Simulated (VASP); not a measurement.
Input of a VASP 6.6.1 run:

File INCAR:

```
SYSTEM = Cu3N
PREC = Accurate
ENCUT = 800
EDIFF = 1E-8
ISMEAR = 0
SIGMA = 0.01
LREAL = .False.
LASPH = .True.
NELM = 100
ALGO = Normal
ISIF = 2
LWAVE = .False.
LCHARG = .False.
GGA = PS
LEPSILON = .True.
```

KPOINTS

```
regular mesh
0
Gamma
  10 10 10
  0 0 0
```

The input POSCAR:

```
Cu3N
1.0
    3.8070000000      0.0000000000      0.0000000000
    0.0000000000      3.8070000000      0.0000000000
    0.0000000000      0.0000000000      3.8070000000
Cu N
3 1
Direct
    0.0000000000      0.0000000000      0.5000000000
    0.0000000000      0.5000000000      0.0000000000
    0.5000000000      0.0000000000      0.0000000000
    0.0000000000      0.0000000000      0.0000000000
```

Potentials or basis: VASP PAW PBE potentials, release 64 (Cu, N).

Run with:

```sh
$ cat potpaw_PBE.64/Cu/POTCAR potpaw_PBE.64/N/POTCAR > POTCAR
$ mpirun -np 1 vasp_std > vasp.out
```

Q: What does it give for the electronic dielectric tensor (diagonal)?

A: 15.59.

Q: Predict the Born charges (mean of the diagonal).

A: Cu +0.51; N -1.52 e.

Q: Predict the band gap on the k mesh.

A: 0.15 eV, indirect (least direct gap 0.68 eV).

Born effective charge tensors (e):
atom 1, Cu
```
0.00 0.00 0.00
0.00 0.00 0.00
0.00 0.00 1.53
```
atom 2, Cu
```
0.00 0.00 0.00
0.00 1.53 0.00
0.00 0.00 0.00
```
atom 3, Cu
```
1.53 0.00 0.00
0.00 0.00 0.00
0.00 0.00 0.00
```
atom 4, N
```
-1.52  0.00  0.00
 0.00 -1.52  0.00
 0.00  0.00 -1.52
```

Caveat: the gap is small at this level, which inflates the dielectric constant. A k mesh can miss the band edges.

Cost: the VASP run behind this (4 atoms in its input) needed 14 min (wall time) on one MPI rank of Intel Xeon 6975P-C (Granite Rapids). The host was shared with other jobs, which can slow a run.
